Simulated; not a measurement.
Bulk crystal (SnS) after relaxation:

```
Sn S
1.0
     2.05908   -5.90982    0.00000
     2.05908    5.90982    0.00000
     0.00000    0.00000    4.11907
Sn S
2 2
Cartesian
  2.0591 -4.3932 1.0298
  2.0591 4.3932 3.0893
  2.0591 -1.7932 1.0298
  2.0591 1.7932 3.0893
```

Miller indices refer to the conventional cell of Cmcm (No. 63), a = 4.118 Å, b = 11.820 Å, c = 4.119 Å, α = 90.00°, β = 90.00°, γ = 90.00°. The bulk's gap is 0.37 eV.

Level of theory: DFT PBE, scalar-relativistic, plane waves, PAW. Cutoff 420 eV, Gaussian smearing of 0.05 eV, no spin polarisation. A dipole correction acts along the normal.

The slab isn't stoichiometric, so its surface energy depends on the chemical potentials; it is given with the excess atoms taken from the element's standard state, a limit at which the compound may itself be unstable, so the figure can be too low. This cut of an insulator is polar or leaves open shells, so the slab is metallic here; real surfaces compensate by reconstruction or adsorbates. The slab's middle planes relax by over 3 % too, so it holds no bulk-like region. Relaxation also shears the slab as a whole, so part of the moves and of the energy gained belongs to the bulk, not to the surface.

A relaxed slab with low-index faces, about a nanometre thick, has these properties:

| Item | Value |
| --- | --- |
| Surface energy with the excess atoms taken from the elements | 0.08 J/m² |
| Gap of the slab on the mesh | none (metal or semimetal) |
| Work function | 5.21 eV |

Q: Which low-index plane was cut, and which atoms end it?

A: The (110) plane, with S in the top plane and S in the bottom one as cut, before relaxation. The planes from bottom to top: S, S, Sn, Sn, S, S, Sn, Sn, S, S.

Gaps are read on the k points sampled, so a band crossing between them can be missed.

The reference crystal is a form of SnS, which isn't its usual structure.

Cost: 6 of the runs behind this (inputs of 2 to 32 atoms) needed 6.6 s to 7.1 min of wall time each (median 24 s), on 1 to 10 threads of AMD EPYC 9R45 (Zen 5) or Intel Xeon Platinum 8259CL (Skylake/Cascade Lake), where recorded. Among them: PBE cell relaxation (4 atoms), 22 s on 4 threads; PBE single point (2 runs, 4 to 10 atoms), 18 to 37 s each on 1 to 4 threads; PBE relaxation (10 atoms), 7.1 min on one thread. The times give a sense of scale, and aren't a controlled comparison. Some hosts were shared with other jobs. The program was a development build.
